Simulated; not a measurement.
## Cu3Sn: one atom moved along a line

These are results of DFT PBEsol, scalar-relativistic, plane waves, PAW, not measurements. Cutoff 420 eV, Γ-centred 10×8×8 k-points, Gaussian smearing of 0.15 eV. No spin polarisation. Energies are free energies at this smearing, counted from the undisturbed cell; pressure is positive in compression.

Zero of the scan (relaxed at this level; it needn't be the usual structure):

```
Cu Sn
1.0
     4.23745    0.00000    0.00000
     0.00000    5.44399    0.00000
     0.00000    0.00000    4.79789
Cu Sn
6 2
Cartesian
  2.1187 0.0000 1.4192
  0.0000 2.7220 3.3787
  0.0000 1.3403 0.7379
  0.0000 4.1037 0.7379
  2.1187 4.0623 4.0600
  2.1187 1.3817 4.0600
  0.0000 0.0000 3.1381
  2.1187 2.7220 1.6598
```

Atom 7 (Sn) is moved by x along the Cartesian unit vector (0.000, 1.000, 0.000); the cell and all other atoms stay fixed. The cell is metallic on the mesh throughout.

```tsv
x (Å)	ΔE (meV/cell)	force along x on the moved atoms (eV/Å)	pressure (GPa)
-0.4500	948.2	4.79	4.4
-0.2700	313.1	2.43	1.5
0.0000	0.0	0.00	0.0
0.3600	?	?	2.7
```

Question: Give the withheld values.

Answer: ΔE (meV/cell) at x (Å) = 0.3600: 578.0; force along x on the moved atoms (eV/Å) at x (Å) = 0.3600: -3.49.

Timing: 4 of the runs behind this (PBEsol single point; inputs of 8 atoms) needed 2.1 to 4.4 min of wall time each, on 2 threads of Intel Xeon at 2.5 GHz (Skylake/Cascade Lake). Launch command: `dft run input.yaml --threads 2 --pin off --max-ram 5120MiB --backend cpu --events-out ev --progress --plain --runs-dir out`. The hosts were shared, so the times are rough. The program was a development build.
